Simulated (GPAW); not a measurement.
Runs of GPAW 26.7.0 on Y. It takes space group P6_3/mmc (No. 194, hexagonal). The conventional cell has a = 3.647 Å, b = 3.647 Å, c = 5.731 Å, α = 90.00°, β = 90.00°, γ = 120.00°. Around Y (site symmetry -6m2) lie 12 Y at 3.56 to 3.65 Å. 

```tsv
task	level	potentials or basis	spin	cell	band path	band points	spin axis theta (degrees)	spin axis phi (degrees)	optimizer	gap on the mesh (eV)	pressure (GPa)	relaxed volume (Å³/atom)
band structure	TASK	GPAW PAW data sets (gpaw-data 1.2.1), pw	SOC, no magnetisation	as given	GMKGALHA,LM,KH	100	90	0	-	-	5.0	-
relaxation of cell and atoms	PBEsol+D3	PAW data sets generated in the run's folder for this functional, pw	off	relaxed to 10 GPa	-	-	-	-	LBFGS	none	10.0	-
relaxation of cell and atoms	BLYP	PAW data sets generated in the run's folder for this functional, pw	off	relaxed	-	-	-	-	FIRE	none	0.0	33.75
band structure	WC	PAW data sets generated in the run's folder for this functional, pw	SOC, no magnetisation	as given	GMKGALHA,LM,KH	80	90	45	-	-	(a)	-
relaxation of cell and atoms	OLYP	PAW data sets generated in the run's folder for this functional, pw	off	relaxed	-	-	-	-	LBFGS	none	0.0	33.55
```

Alike in all rows: k mesh 6 × 6 × 4; cutoff (eV) 600; smearing fermi-dirac 0.05 eV.

Question: Fill in the values left out.

Answer: (a) -2.1.

Caveats: the real-space grid changes only in steps as the cell moves (some runs); spin-orbit coupling was added after a scalar SCF, so levels and gaps hold it while energy, forces, pressure and moments don't (some runs); this program's spin-orbit splittings come out too wide for heavy elements (some runs); the PAW data sets were made with another functional, which shifts forces and pressure a little (some runs); the volume moved by over 15 % at a fixed basis, so the end points are rough (some runs); pairwise dispersion overbinds metals, which lowers pressure and volume (some runs).

A k mesh can miss the band edges, and rows without SOC leave out spin-orbit coupling on Y.

A gap of «none» marks a metal or a gap under the smearing width.

Runs at the PBE level aren't shown here.

Wall-clock times with 2 atoms in the input: WC band structure, 58 s; PBEsol+D3 cell relaxation, 60 s; OLYP cell relaxation, 74 s; BLYP cell relaxation, 3.1 min; TASK band structure, 3.3 min. They ran on one thread of Intel Xeon 6975P-C (Granite Rapids). This isn't a like-for-like benchmark. The hosts were shared with other jobs.
